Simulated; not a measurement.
Space group Pm-3m (No. 221). a = 3.705 Å, b = 3.705 Å, c = 3.705 Å, α = 90.00°, β = 90.00°, γ = 90.00°
| atom | site | symmetry | x | y | z |
| --- | --- | --- | --- | --- | --- |
| Y | 1b | m-3m | 0.5000 | 0.5000 | 0.5000 |
| Hg | 1a | m-3m | 0.0000 | 0.0000 | 0.0000 |

Equation of state of this YHg structure (not necessarily the ground state), with shape and atoms relaxed at each volume where symmetry leaves them free. It has no gap at any of these volumes. Level of theory: DFT r2SCAN, scalar-relativistic, plane waves, PAW.

Settings: cutoff 500 eV, Γ-centred mesh 12×12×12 on the computed 2-atom cell, Gaussian smearing of 0.10 eV; no spin polarisation.

```csv
V (Å³/atom),E − E(largest V) (meV/atom),P (GPa)
22.370,56.47,12.48
23.133,6.47,8.55
23.896,-26.18,5.21
24.658,-44.06,2.37
25.421,-49.43,-0.03
26.184,-44.24,-2.05
26.946,-30.17,-3.76
27.963,0.00,-5.62
```

Problem. Fit a third-order Birch–Murnaghan equation to E(V).

Solution. V0 = 25.41 Å³/atom, B0 = 74 GPa, B0' = 4.6.

Spin-orbit coupling is left out, which matters for the bands of heavy elements.

Wall times with 2 atoms in the input, where recorded: r2SCAN single point (7 runs), 10 to 16 s each; r2SCAN cell relaxation, 46 s. They ran on one thread of Arm Neoverse V1. Each time covers all that its run computed. The hosts were shared, and the program was a development build.
